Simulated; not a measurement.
A run of the program is set up as follows.

File input.yaml:

```yaml
crystal:
  lattice:
    - [-1.792694, 1.792694, 5.009222]
    - [1.792694, -1.792694, 5.009222]
    - [1.792694, 1.792694, -5.009222]
  atoms:
    - { symbol: Yb, position: [0.0, 0.0, 0.0], spin: 1.0 }
    - { symbol: Ni, position: [0.25, 0.75, 0.5], spin: -1.0 }
    - { symbol: Ni, position: [0.75, 0.25, 0.5], spin: 1.0 }
    - { symbol: C, position: [0.5, 0.5, 0.0] }
    - { symbol: B, position: [0.646022, 0.646022, 0.0] }
    - { symbol: B, position: [0.353978, 0.353978, 0.0] }
hamiltonian:
  xc: pbe
  pseudopotentials: { kind: paw }
magnetization:
  spin_polarized: true
kpoints:
  mp_grid: { grid: [10, 10, 10] }
scf:
  occupations: { method: fermi_dirac, width: 0.05 }
output:
  forces: true
  stress: true
  eigenvalues: true
```

Potentials or basis: built-in PAW.

The run is started by

```bash
$ dft run input.yaml --threads 2 --pin off --max-ram 5632MiB --backend cpu --events-out ev --progress --plain --runs-dir out
```

(1) What does it give for the largest force?

(2) Predict the pressure.

## Answers

(1) 0.397 eV/Å.

(2) 1.4 GPa.

Caveat: spin-orbit coupling is left out, which moves the levels of the heavy elements; without U or exact exchange the f levels are misplaced, which can close gaps and shift moments and volumes; the starting moments weren't kept.

Time and hardware: the PBE single point behind this (6 atoms in its input) needed 3.1 min of wall time on 2 threads of Arm Neoverse V1, with a peak memory of 0.84 GiB. The host was shared with other jobs. The program was a development build.
